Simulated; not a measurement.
MnSe under changes of volume

One of the cells (24.642 Å³/atom); the others are scaled copies at fixed shape and fractional positions:

```
CELL_PARAMETERS angstrom
0.00000 2.91000 2.91000
2.91000 0.00000 2.91000
2.91000 2.91000 0.00000
ATOMIC_POSITIONS crystal
Se 0.75000 0.75000 0.75000
Mn 0.00000 0.00000 0.00000
```

* Program: an electronic-structure code
* Functional: LDA
* Potentials or basis: built-in PAW
* Cutoff: 420 eV (not typed: the program's choice for these potentials)
* k mesh: 8 × 8 × 8
* Occupations: fermi-dirac, width 0.05 eV
* Spin: collinear spin, ferromagnetic start
* Starting moments: [0.0, 4.0] μB

```tsv
volume (Å³/atom)	energy over the lowest point (meV/atom)	pressure (GPa)	moment (μB per cell)
23.164	0.00	-1.2	4.58
23.656	4.62	-1.9	4.66
24.149	11.47	-2.6	4.73
24.642	20.09	-3.2	4.79
25.135	?	?	?
25.628	42.97	-4.5	4.87
26.121	57.67	-5.1	4.90
```

Question: What does the run at 25.135 Å³/atom give?

Answer: Energy over the lowest point 30.47 meV/atom; pressure -3.8 GPa; moment 4.84 μB per cell.

Worked out: A Birch-Murnaghan fit of order 3 (a polynomial in V^(-2/3)) to the other rows has no minimum within the range. It gives 30.55 meV/atom at 25.135 Å³/atom, against the run's 30.47, and -dE/dV = -3.8 GPa, against -3.8. A parabola through the other rows of the moment, of slope 0.0855 μB per Å³/atom there, gives 4.84 μB, against the run's 4.84.

Energies are extrapolated to zero smearing.

Caveats: a cell with one magnetic atom can't hold antiferromagnetic order, which such compounds often take; the PAW data sets come from PBE, with cores solved anew for the run's functional, which leaves a small shift of forces and pressure.

Cost: 7 timed runs behind this (LDA single point; inputs of 2 atoms) took 5.5 to 8.3 s of wall time each (median 6.2 s), on one thread of Intel Xeon at 2.3 GHz. Launch command: `dft run input.yaml --threads 1 --pin off --max-ram 3584MiB --backend cpu --events-out ev --progress --plain --runs-dir out`. The hosts were shared, and the program was a development build.
